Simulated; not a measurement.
## Several inputs for Sn₂S₃

Cell: a COD entry.

Space group Pnma (No. 62); a = 8.8640, b = 3.7470, c = 14.0200 Å.

| site | Wyckoff | site symmetry | x | y | z |
| --- | --- | --- | --- | --- | --- |
| Sn1 | 4c | .m. | 0.1656 | 0.2500 | 0.9482 |
| Sn5 | 4c | .m. | 0.4852 | 0.7500 | 0.8304 |
| S9 | 4c | .m. | 0.2861 | 0.2500 | 0.7872 |
| S13 | 4c | .m. | 0.9789 | 0.7500 | 0.8944 |
| S17 | 4c | .m. | 0.3394 | 0.7500 | 0.0028 |

One atom of each set is listed.

Reference run. All values are calculated (DFT, PBE, plane waves and PAW, scalar-relativistic, 420 eV cutoff, Γ-centred 4×9×3 k-points, Fermi–Dirac smearing 0.02 eV), not measured.

It gives V_zz (10²¹ V/m²) Sn5 -12.99 (η 0.65), S17 5.49 (η 0.97), among others. Each of these runs changes the input as listed (caps on SCF iterations aside):

A. scf.mixing.algorithm: not typed → anderson; scf.mixing.beta: not typed → 0.05; scf.mixing.ndim: not typed → 8; scf.n_extra_bands: not typed → 16
B. kpoints.mp_grid.grid: [4, 9, 3] → [3, 7, 2]; magnetization: not typed → {spin_polarized: true}; crystal.symmetry: not typed → {detect: false}

Task: Which of these changes matter for the gradients?

Result: 

| run | Sn5 V_zz (η) | S17 V_zz (η) | largest change of a gradient tensor, all atoms | note |
| --- | --- | --- | --- | --- |
| A | -12.99 (0.65) | 5.49 (0.97) | 0.00 | converged |
| B | -12.98 (0.65) | 5.48 (0.97) | 0.02 | converged; mesh coarser than the reference's |

Run B moves them most, on Sn1 (V_zz from -4.16 to -4.17).

Run B changes kpoints.mp_grid.grid, magnetization together, so the table can't tell their shares apart.

On the reference run: The largest force is 0.4 eV/Å, so the atoms aren't at the calculated equilibrium and relaxing them would move these values. Without spin–orbit coupling (the program notes it for Sn) the gradients can shift by some per cent, and by up to a factor of two, as the program warns.

Cost: 3 timed runs behind this (inputs of 20 atoms) took 43 to 97 s of wall time each, on 4 threads of Arm Neoverse V1. Launch command: `dft run input.yaml --threads 4 --pin off --max-ram 8192MiB --backend cpu --events-out ev --progress --plain --runs-dir out`. The hosts were shared, and the program was a development build.
